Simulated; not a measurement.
# SnP: energy and pressure over a range of volumes, part 2 of 2

Aim: scale the cell of SnP up and down at fixed shape and fractional positions, and get the equilibrium volume and bulk modulus with LAPW, PAW and all-electron datasets made for the crystal.

DFT PBE; a database cell (COD). «Crystal datasets» are all-electron PAW datasets made for this crystal.

### 10 Volume × 1.06, PAW

Contents of input.yaml:

```yaml
crystal:
  lattice:
    - [-1.9530683614, 1.9530683614, 3.03997563]
    - [1.9530683614, -1.9530683614, 3.03997563]
    - [1.9530683614, 1.9530683614, -3.03997563]
  atoms:
    - { symbol: Sn, position: [0.0, 0.0, 0.0] }
    - { symbol: P, position: [0.428, 0.428, 0.0] }
kpoints:
  mp_grid: { grid: [11, 11, 13] }
scf:
  occupations: { method: fermi_dirac, width: 0.05 }
hamiltonian:
  xc: pbe
  pseudopotentials: { kind: paw }
output:
  forces: true
  stress: true
  eigenvalues: true
  efg: { contact_densities: true }
```

Log, shortened:

```text
Warning: crystal.symmetry: narrowed to the stabiliser of the k-point mesh — unitary ops 8 → 2; excluded 6 operations that carry a point of the 11×11×13 mesh (shift [0, 0, 0]) off the mesh (the run samples exactly the mesh kpoints.mp_grid names, as under crystal.symmetry.detect: false, and [...]
Sn: output.efg is read without spin–orbit coupling, which moves field gradients at and beside such atoms by some per cent and up to a factor of two; PAW files take it under magnetization.noncollinear and magnetization.spin_orbit
[...]
Pseudopotentials: kind: paw
Pseudopotential: Sn, paw, valence charge 14, recommended cutoff 420 eV (normal)
Pseudopotential: P, paw, valence charge 5, recommended cutoff 420 eV (normal)
Functional definition: PBE
[...]
Crystal: 2 atoms, lattice volume = 46.384 Å³
Basis set: ecut = 420 eV, 927 PW (Γ), exchange–correlation on 60×60×60 points (8 copies of the dense FFT grid, shifted against one another)
[...]
Free energy (F): -6779.930920 eV
[...]
E sigma→0 (E₀):  -6779.928584 eV
Entropy (-TS):   -0.004671 eV (-2.335 meV/atom)
Fermi energy:    9.216570 eV
[...]
--- Forces (eV/Å), atoms counted from 1 ---
  atom   1  Sn     0.00180518     0.00180518    -0.19702327
  atom   2  P     -0.00180530    -0.00180530     0.19699186
[...]
--- Stress (GPa, compression-positive) ---
       -2.165103       0.060430      -0.002227
        0.060430      -2.165103      -0.002227
       -0.002227      -0.002227       1.332255
  P = ⅓ Tr σ = -0.9993 GPa (-9.993 kbar)
--- PAW observables at the nuclei: V_zz in 10²¹ V/m², potentials from the cell's mean, atoms counted from 1 ---
  atom   1  Sn V_zz =    -5.960044   η = 0.0321   by run symmetry: allowed
            electrostatic potential = -8172.133743 V   contact ρ = 1236399.956380 e/Å³
  atom   2  P  V_zz =    -2.429174   η = 0.0477   by run symmetry: allowed
            electrostatic potential = -1496.548535 V   contact ρ = 16025.703885 e/Å³
--- Band table (eV; the first three rows and the last of 432) ---
  k-point 0: bands = ["-12.3219", "-12.3192", "-12.3083", "-12.2971", "-12.2967", "-3.5382", "6.9901", "7.8424", "7.8439", "8.1509", "13.2569", "13.7607", "13.7614", "14.5768"]
[...]
```

Run time: 48 s. Hardware: 1 thread, shared host.

Read from it: pressure -1.00 GPa; no gap; largest force 0.197 eV/Å; Vzz Sn1 -6.0, P2 -2.4 (10²¹ V/m²).

### 11 Volume × 1.06, crystal datasets

Changes to input.yaml since step 10:

```diff
@@ -14,3 +14,3 @@
   xc: pbe
-  pseudopotentials: { kind: paw }
+  pseudopotentials: { kind: all_electron, datasets: crystal }
 output:
```

Log, shortened:

```text
Warning: crystal.symmetry: narrowed to the stabiliser of the k-point mesh — unitary ops 8 → 2; excluded 6 operations that carry a point of the 11×11×13 mesh (shift [0, 0, 0]) off the mesh (the run samples exactly the mesh kpoints.mp_grid names, as under crystal.symmetry.detect: false, and [...]
Sn: output.efg is read without spin–orbit coupling, which moves field gradients at and beside such atoms by some per cent and up to a factor of two; PAW files take it under magnetization.noncollinear and magnetization.spin_orbit
[...]
[... 1 set-up line as earlier in the session ...]
Pseudopotential: Sn, paw, valence charge 14, recommended cutoff 240 eV (normal), Koelling and Harmon's equation, gaussian nucleus
Pseudopotential: P, paw, valence charge 5, recommended cutoff 240 eV (normal), Koelling and Harmon's equation, gaussian nucleus
[... 1 set-up line as earlier in the session ...]
[...]
Crystal: 2 atoms, lattice volume = 46.384 Å³
[...]
Fermi energy:    11.364019 eV
[...]
  The terms above E_closure are by the made datasets' own strengths, without shells solved beside the bands.
--- Forces (eV/Å), atoms counted from 1 ---
  atom   1  Sn     0.00181021     0.00181021    -0.19572922
  atom   2  P     -0.00181037    -0.00181037     0.19567365
[...]
--- Stress (GPa, compression-positive) ---
       -2.164695       0.060587      -0.002201
        0.060587      -2.164695      -0.002201
       -0.002201      -0.002201       1.321546
  P = ⅓ Tr σ = -1.0026 GPa (-10.026 kbar)
--- PAW observables at the nuclei: V_zz in 10²¹ V/m², potentials from the cell's mean, atoms counted from 1 ---
  atom   1  Sn V_zz =    -5.941958   η = 0.0322   by run symmetry: allowed
            electrostatic potential = -8172.054496 V   contact ρ = 1236312.044564 e/Å³
  atom   2  P  V_zz =    -2.425053   η = 0.0478   by run symmetry: allowed
            electrostatic potential = -1496.458709 V   contact ρ = 16038.660978 e/Å³
--- Band table (eV; the first three rows and the last of 432) ---
  k-point 0: bands = ["-10.1815", "-10.1772", "-10.1665", "-10.1563", "-10.1559", "-1.3907", "9.1361", "9.9900", "9.9915", "10.2984", "15.4048", "15.9094"]
[...]
```

Run time: 2 min. Hardware: 1 thread, shared host.

Result: pressure -1.00 GPa; no gap; largest force 0.196 eV/Å; Vzz Sn1 -5.9, P2 -2.4 (10²¹ V/m²).

### 12 All volumes together

The rows at scale 1 come from earlier runs of the unscaled cell with the same settings.

| method | volume (Å³/atom) | F above the lowest (meV/atom) | pressure (GPa) | largest force (eV/Å) | Vzz Sn1 (10²¹ V/m²) | Vzz P2 (10²¹ V/m²) |
| --- | --- | --- | --- | --- | --- | --- |
| LAPW | 20.577 | 57.3 | 9.11 | 0.620 | – | – |
| LAPW | 21.223 | 27.1 | 5.96 | 0.500 | – | – |
| LAPW | 21.879 | 8.4 | 3.25 | 0.389 | – | – |
| LAPW | 22.535 | 0.0 | 0.95 | 0.288 | – | – |
| LAPW | 23.192 | 0.2 | -1.00 | 0.196 | – | – |
| PAW | 20.577 | 57.5 | 9.12 | 0.622 | -6.03 | -2.12 |
| PAW | 21.223 | 27.2 | 5.98 | 0.502 | -5.99 | -2.19 |
| PAW | 21.879 | 8.5 | 3.25 | 0.391 | -5.96 | -2.26 |
| PAW | 22.535 | 0.0 | 0.95 | 0.290 | -5.96 | -2.35 |
| PAW | 23.192 | 0.2 | -1.00 | 0.197 | -5.96 | -2.43 |
| crystal datasets | 20.577 | – | 9.10 | 0.620 | -5.99 | -2.11 |
| crystal datasets | 21.879 | – | 3.25 | 0.390 | -5.94 | -2.26 |
| crystal datasets | 23.192 | – | -1.00 | 0.196 | -5.94 | -2.43 |

### 13 Results

What follows sums up all 2 parts.

```
                      quantity           value
     equilibrium volume (LAPW)  22.841 Å³/atom
           bulk modulus (LAPW)          68 GPa
its pressure derivative (LAPW)             4.7
      equilibrium volume (PAW)  22.842 Å³/atom
            bulk modulus (PAW)          68 GPa
 its pressure derivative (PAW)             4.7
```

**Reading.** By LAPW, the pressure vanishes at 22.84 Å³/atom (+4.4 % from the starting cell) and the bulk modulus there is 68 GPa (Birch-Murnaghan, third order). Shape and positions are held, so a fully relaxed modulus can be lower. PAW's volume lies less than 0.01 % and its modulus +0.1 % from LAPW's. No thermal or zero-point expansion is included. The k mesh doesn't keep the crystal's whole symmetry, which leaves small spurious terms.
